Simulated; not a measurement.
**What moves the field gradients of CuS?**

Cell of run 1: a Materials Project structure (computed, not necessarily an observed phase).

Space group Cmcm (No. 63); a = 3.7541, b = 6.5511, c = 16.2929 Å.

| site | Wyckoff | site symmetry | x | y | z |
| --- | --- | --- | --- | --- | --- |
| Cu1 | 8f | m.. | 0.5000 | 0.8380 | 0.1066 |
| Cu4 | 4c | m2m | 0.5000 | 0.8640 | 0.7500 |
| S7 | 8f | m.. | 0.5000 | 0.5042 | 0.0642 |
| S8 | 4c | m2m | 0.5000 | 0.8048 | 0.2500 |

One atom of each set is listed; the run and its k-mesh use a cell of 12 atoms with edges of 3.78, 3.78, 16.29 Å.

Relaxed positions (PBE, cell held):

Cu1 (0.5000, 0.8413, 0.1083)
Cu4 (0.5000, 0.8937, 0.7500)
S7 (0.5000, 0.5067, 0.0648)
S8 (0.5000, 0.7756, 0.2500)

All runs are DFT with the program (plane waves and PAW, scalar-relativistic unless spin–orbit coupling is named, Γ-centred meshes, Fermi–Dirac smearing where given) in this cell. Start moments of run 1 as typed (μB): 1 on each Cu, none on the rest.

Run 1: PBE, parallel start moments, atoms as given; 420 eV, 14×14×3 k-points, smearing 0.05 eV.
Run 2: PBE, parallel start moments, atoms relaxed; 420 eV, 14×14×3 k-points, smearing 0.05 eV.
Run 3: r2SCAN, parallel start moments, at the relaxed atoms; 500 eV, 14×14×3 k-points, smearing 0.05 eV.
Run 4: LDA, parallel start moments, at the relaxed atoms; 420 eV, 14×14×3 k-points, smearing 0.05 eV.

| run | Cu1 V_zz (η) | Cu4 V_zz (η) | S7 V_zz (η) | S8 V_zz (η) |
| --- | --- | --- | --- | --- |
| 1 | 0.42 (0.05) | 4.48 (0.08) | 19.25 (0.02) | 1.15 (0.31) |
| 2 | 0.68 (0.30) | 4.41 (0.18) | 19.39 (0.04) | -1.01 (0.96) |
| 3 | 0.82 (0.31) | 5.59 (0.12) | 20.1 (0.04) | -0.76 (0.63) |
| 4 | ? | ? | ? | ? |

V_zz in 10²¹ V/m².

(1) Estimate the row of run 4.

Answers

(1) Cu1: 0.63 (0.24); Cu4: 4.30 (0.19); S7: 19.03 (0.04); S8: 1.03 (1.00). It lies nearest to run 2, from whose tensors on these sites it differs by 0.36 at most (largest principal value of the difference, on S7). Taken one at a time, the functional (between the two that differ most) moves the tensors on these sites by up to 1.29 (largest principal value of the change, on Cu4), the positions of the atoms (as given or relaxed) by 0.65 (S7). Without a gap such differences can lie within the error of the k-mesh, so this order isn't firm. On some sites the largest principal value moves to another axis from run to run, and the sign of V_zz can flip with it.

In run 3 the program didn't check the stability of the electronic state in full, so a lower one may lie near. In runs 1, 2, 3, 4 there is no gap above 0.1 eV, so the gradients can move by 10 % or more with the k-mesh. In runs 1, 2, 3, 4 the start moments die out. The cell isn't the equilibrium one in run 4 (calculated pressure -6 GPa), and the entry's cell may itself be off.

Time and hardware: 4 timed runs behind this (inputs of 12 atoms) took 55 s to 4.1 min of wall time each, on 4 threads of Intel Xeon 6975P-C (Granite Rapids). Launch command: `dft run input.yaml --threads 4 --pin off --max-ram 10240MiB --backend cpu --events-out ev --progress --plain --runs-dir out`. The hosts were shared, and the program was a development build.
